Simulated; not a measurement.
# YCuO₂: do energies and stresses tell the same story?

These are results of DFT PBE, scalar-relativistic, plane waves, PAW, not measurements.

Settings: cutoff 420 eV, Γ-centred mesh 9×9×9 on the computed 4-atom cell, Gaussian smearing of 0.02 eV; no spin polarisation.

Relaxed cell: R-3m, a = 3.555 Å, b = 3.555 Å, c = 17.124 Å, α = 90.00°, β = 90.00°, γ = 120.00°, 4 atoms in the primitive cell. Whether it is the stable form of this composition wasn't checked.

Energies at zero smearing and pressures from the stress tensor, at volumes with shape and atoms relaxed:
| V (Å³/atom) | E − E(first) (meV/atom) | P (GPa) |
| --- | --- | --- |
| 13.746 | 0.00 | 18.81 |
| 14.215 | -46.28 | 12.99 |
| 14.683 | -76.77 | 7.99 |
| 15.152 | -93.70 | 3.70 |
| 15.620 | -98.99 | 0.01 |
| 16.089 | -94.24 | -3.17 |
| 16.558 | -80.97 | -5.87 |
| 17.182 | -52.03 | -8.88 |

Q: Check P = −dE/dV between neighbouring volumes, and get the bulk modulus from the pressures alone.

A: With 1 eV/Å³ = 160.2 GPa:
```
middle V (Å³/atom)  −ΔE/ΔV (GPa) mean P (GPa)
            13.980        15.824        15.903
            14.449        10.424        10.493
            14.917         5.787         5.844
            15.386         1.811         1.851
            15.855        -1.624        -1.580
            16.323        -4.537        -4.518
            16.870        -7.423        -7.375
```

The two differ by 0.08 GPa at most. The mean of two end pressures misses the average over a step by about ΔV² P″/12, up to 0.07 GPa here; with that taken off 0.01 GPa remains. Around V = 15.620 Å³/atom, the two neighbours give B = −V ΔP/ΔV = 15.620 × 6.86 / 0.937 = 114.4 GPa, against B0 = 113.4 GPa from the Birch–Murnaghan fit of the energies.

A ferromagnetic start lost its moments in a first run, so spin was left out; other magnetic orders weren't tried.

Wall-clock times with 4 atoms in the input, where recorded: PBE fixed-volume relaxation (7 runs), 35 to 45 s each; PBE single point, 57 s; PBE cell relaxation, 66 s. They ran on one thread (processor not recorded). The times give a sense of scale, and aren't a controlled comparison. The program was a development build.
